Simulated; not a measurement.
**Compressing W₂N₃**

Method: DFT PBEsol, scalar-relativistic, plane waves, PAW. Settings: 420 eV cutoff, 8×8×8 k-mesh, Gaussian smearing of 0.10 eV, no spin polarisation.

Starting point, cell and atoms relaxed:

```yaml
crystal:
  lattice:
    - [2.48905, -4.28291, 0.00089]
    - [2.48905, 4.28291, 0.00089]
    - [-1.67438, 0.00000, 5.04488]
  atoms:
    - { symbol: W, position: [0.00586, 0.66916, 0.00834] }
    - { symbol: W, position: [0.32314, 0.32314, 0.98401] }
    - { symbol: W, position: [0.66916, 0.00586, 0.00834] }
    - { symbol: W, position: [0.50836, 0.50836, 0.52310] }
    - { symbol: N, position: [0.90827, 0.90827, 0.74949] }
    - { symbol: N, position: [0.25234, 0.58838, 0.74715] }
    - { symbol: N, position: [0.58838, 0.25234, 0.74715] }
    - { symbol: N, position: [0.41959, 0.73617, 0.25074] }
    - { symbol: N, position: [0.09607, 0.09607, 0.25293] }
    - { symbol: N, position: [0.73617, 0.41959, 0.25074] }
```

Cell and atoms are relaxed at each pressure within the symmetry of the start, at zero temperature, so transitions that lower the symmetry aren't seen. The k-mesh given is that at zero pressure and may differ at others.

Spin–orbit coupling is left out, which can shift energies with elements as heavy as these.

Task: Give the structure at -3 GPa.

Result:
```yaml
crystal:
  lattice:
    - [2.49711, -4.29720, 0.00066]
    - [2.49711, 4.29720, 0.00066]
    - [-1.68026, 0.00000, 5.06679]
  atoms:
    - { symbol: W, position: [0.00592, 0.66911, 0.00830] }
    - { symbol: W, position: [0.32304, 0.32304, 0.98412] }
    - { symbol: W, position: [0.66911, 0.00592, 0.00830] }
    - { symbol: W, position: [0.50845, 0.50845, 0.52298] }
    - { symbol: N, position: [0.90756, 0.90756, 0.75054] }
    - { symbol: N, position: [0.25385, 0.58860, 0.74815] }
    - { symbol: N, position: [0.58860, 0.25385, 0.74815] }
    - { symbol: N, position: [0.41924, 0.73505, 0.24976] }
    - { symbol: N, position: [0.09650, 0.09650, 0.25193] }
    - { symbol: N, position: [0.73505, 0.41924, 0.24976] }
```
It takes space group Cm (No. 8, monoclinic). Conventional cell: a = 4.994 Å, b = 8.594 Å, c = 5.338 Å, α = 90.00°, β = 108.33°, γ = 90.00°. Around W (site symmetry 1) lie 6 N at 2.09 to 2.11 Å. W (site symmetry m) is surrounded by 6 N at 2.06 to 2.08 Å. Around W (site symmetry m) lie 6 N at 1.98 to 2.11 Å. N (site symmetry m) has 4 W at 1.98 to 2.10 Å as nearest neighbours. N (site symmetry 1) has 4 W at 2.01 to 2.11 Å as nearest neighbours. Around N (site symmetry 1) lie 4 W at 2.08 to 2.10 Å. N (site symmetry m) is surrounded by 4 W at 2.08 to 2.11 Å.

Run times: 6 of the runs behind this (inputs of 10 atoms) took 78 s to 7.8 min of wall time each (median 98 s), on 2 threads of AMD EPYC 9R45 (Zen 5) or Arm Neoverse V1. Among them: PBEsol cell relaxation, 7.8 min. Launch command: `dft run input.yaml --threads 2 --pin off --max-ram 5120MiB --backend cpu --events-out ev --progress --plain --runs-dir out`. The hosts were shared, and the program was a development build.
